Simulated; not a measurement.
**Nb2O5 under strain**

Level of theory: DFT r2SCAN, scalar-relativistic, plane waves, PAW. Settings: 500 eV cutoff, 6×6×6 k-mesh, Gaussian smearing of 0.02 eV, no spin polarisation.

Reference structure (relaxed):

```xyz
7
Lattice="6.4475 -1.9119 0.0077 6.4475 1.9119 0.0077 -0.0536 0.0000 3.9824" Properties=species:S:1:pos:R:3 pbc="T T T"
Nb   10.9577    0.0000    3.7306
Nb    1.8837    0.0000    0.2671
O    10.9502    0.0000    1.9563
O     1.8912    0.0000    2.0415
O     0.0000    0.0000    0.0000
O     8.8301    0.0000    0.0263
O     4.0112    0.0000    3.9714
```

Deformation: c alone is stretched, the rest of the cell is held and the atoms relax, all within the symmetry that the strain leaves. Energies are extrapolated to zero smearing. Gaps are generalised Kohn–Sham gaps over the whole zone.

```
strain (%)  ΔE (meV/atom) a (Å) b (Å) c (Å) gap (eV)
      -3.0           11.2  6.725  6.725  3.863      2.46
      -1.5            2.5  6.725  6.725  3.923      2.60
      +0.0            0.0  6.725  6.725  3.983      2.74
      +1.5            2.0  6.725  6.725  4.042      2.86
      +3.0            7.3  6.725  6.725  4.102      2.97
```

Q: What stiffness (1/V) d²E/dε² at zero strain does a cubic fit over all points give?

A: A cubic fit gives (1/V) d²E/dε² = 236 GPa at zero strain (the elastic constant along c at held a and b).

Q: How fast does the gap move with strain on either side?

A: 87 meV per percent on the compressed side and 81 meV per percent on the stretched side; it is indirect at -1.5 %, indirect at zero and indirect at +1.5 %.

Run times: 10 of the runs behind this (inputs of 7 atoms) needed 14 to 90 s of wall time each (median 36 s), on 2 threads of Arm Neoverse V2. Among them: r2SCAN single point, 14 s; r2SCAN relaxation (4 runs), 67 to 90 s each. Launch command: `dft run input.yaml --threads 2 --pin off --max-ram 5120MiB --backend cpu --events-out ev --progress --plain --runs-dir out`. The times give a sense of scale, and aren't a controlled comparison. The hosts were shared with other jobs. The program was a development build.
